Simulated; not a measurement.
**Competing spin states in CoMo₂S₄**

```xyz
14
Lattice="6.3481 -1.6385 0.0000 6.3481 1.6385 0.0000 -5.0770 0.0000 10.6453" Properties=species:S:1:pos:R:3 pbc="T T T"
Co    0.0000    0.0000    0.0000
Mo    2.4760    0.0000    1.6474
Mo    7.6817    0.0000    3.6753
S     4.5407    0.0000    0.1214
S     5.6170    0.0000    5.2013
S     0.2070    0.0000    2.3478
S     9.9506    0.0000    2.9748
Co   -2.5385    0.0000    5.3227
Mo   -0.0625    0.0000    6.9700
Mo    5.1432    0.0000    8.9979
S     2.0022    0.0000    5.4440
S     3.0785    0.0000   10.5240
S    -2.3315    0.0000    7.6705
S     7.4121    0.0000    8.2975
```

Method: PBE, PAW datasets, plane waves to 420 eV, 7×7×2 Γ-centred mesh, fermi-dirac occupations of width 0.050 eV. The atoms are fixed and numbered as listed; spin is collinear, without spin-orbit coupling.

The cycle has several fixed points for this cell. Moments (μB):

| state | Co1 | Co8 | other atoms together | size of the net moment a cell |
| --- | --- | --- | --- | --- |
| A | 1.35 | -1.35 | 0.00 | 0.00 |
| B | 1.44 | 1.44 | 0.24 | 3.18 |
| C | 0.00 | 0.00 | 0.00 | 0.00 |

Site moments are taken in small spheres that don't touch (radius about 0.4 of the atom's shortest bond), so those of the magnetic atoms read low, and they needn't add up to the net moment. State C was run without spin polarisation.

Q: Which state has the lowest energy at zero smearing, and how far up are the others?

A: State B (parallel moments) comes first by a margin too small to trust; A (antiparallel, compensated) lies 2.0 meV above it, C (without moments) lies 9.3 meV above it, all counted an atom of the cell. The two lowest differ by only 14.2 meV for each atom with a column above, which mesh or functional could overturn.

Q: How much does the cell gain by forming moments?

A: 9 meV an atom of the cell, or 65 meV for each Co atom, against state C, which has none. In a metal like this the level decides whether moments form at all, so this is no ordering energy.

The cell is that of a Crystallography Open Database entry, unchanged but doubled along one cell vector so that moments can oppose.

Caveats: only orders that fit this cell and collinear spins were tried, so the true order may need a larger cell or canted moments; atoms and cell are not relaxed, and each state would relax in its own way; semilocal functionals without U often misplace the states of 3d oxides, halides and chalcogenides; a gapless lowest state in a 3d oxide, halide or chalcogenide is often a failure of the level, in order as well as gap; the k mesh is coarse, so differences of a few meV are uncertain where a state is a metal; one start a pattern, so a lower state of the same pattern may exist; the nearest magnetic pairs stand parallel in every state found, so their coupling isn't measured.
